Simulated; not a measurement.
NiPt (P4/mmm), the program, DFT, PBE, PAW with the program's default frozen-core files, scalar-relativistic.

Command: `dft run input.yaml --threads 2 --pin off --max-ram 5120MiB --backend cpu --events-out ev --progress --plain --runs-dir out`

```yaml
crystal:
  lattice:
    - [2.7099397941, 0.0, 0.0]
    - [0.0, 2.7099397941, 0.0]
    - [0.0, 0.0, 3.57832]
  atoms:
    - { symbol: Ni, position: [0.5, 0.5, 0.5], spin: 0.6, spin_axis: [1.0, 0.0, 0.0] }
    - { symbol: Pt, position: [0.0, 0.0, 0.0], spin: 0.3, spin_axis: [1.0, 0.0, 0.0] }
magnetization:
  noncollinear: true
  spin_spiral: { q: [0.0, 0.0, 0.4166666667] }
kpoints:
  mp_grid: { grid: [9, 9, 12], shift: [0.0, 0.0, 0.5] }
scf:
  occupations: { method: fermi_dirac, width: 0.1 }
  lower_state_search: "off"
hamiltonian:
  xc: pbe
  pseudopotentials: { kind: paw }
output:
  forces: true
  stress: true
  eigenvalues: true
```

Output:

```
Error: magnetization.spin_spiral with output.stress: true / relax.cell: / md.ensemble: npt_langevin / elastic: without hamiltonian.pseudopotentials.kind: all_electron, on LAPW — the stress of a spin spiral is built on LAPW alone; take it there, or in a supercell in which the spiral closes
```

Q: What is wrong with this input?

A: The stress of a spin spiral is built on LAPW alone.

The run behind this (2 atoms in its input) lasted 0.03 s of wall time on 2 threads of Intel Xeon Platinum 8488C (Sapphire Rapids). The host was shared, and the program was a development build.
